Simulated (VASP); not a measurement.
Input of a VASP 6.6.1 run:

The input INCAR:

```
ALGO = Fast
EDIFF = 1E-6
ENCUT = 450
GGA = PE
ISIF = 2
ISMEAR = 0
LASPH = T
LCHARG = F
LREAL = F
LWAVE = F
NELM = 80
PREC = Accurate
SIGMA = 0.02
```

KPOINTS

```
k-points
0
Gamma
  5 5 5
```

File POSCAR:

```
AlP
1.0
    0.0000000000      2.7255000000      2.7255000000
    2.7255000000      0.0000000000      2.7255000000
    2.7255000000      2.7255000000      0.0000000000
P Al
1 1
Direct
    0.7500000000      0.7500000000      0.7500000000
    0.0000000000      0.0000000000      0.0000000000
```

Potentials or basis: VASP PAW PBE potentials, release 64 (P_GW, Al_GW).

The run is started by

```console
$ cat potpaw_PBE.64/P_GW/POTCAR potpaw_PBE.64/Al_GW/POTCAR > POTCAR
$ mpirun -np 1 vasp_std > vasp.out
```

(1) Predict the pressure.

(2) Estimate the band gap on the k mesh.

Answers

(1) 2.7 GPa.

(2) 1.81 eV, indirect (least direct gap 3.34 eV).

Caveat: an odd mesh through Γ misses points on the zone boundary, where band edges often lie.

The gap isn't set beside the measured one, since this odd mesh misses points on the zone boundary.

Time and hardware: the PBE single point behind this (2 atoms in its input) took 3.4 s on one MPI rank of Intel Xeon 6975P-C (Granite Rapids). The host was shared, so the time is rough.
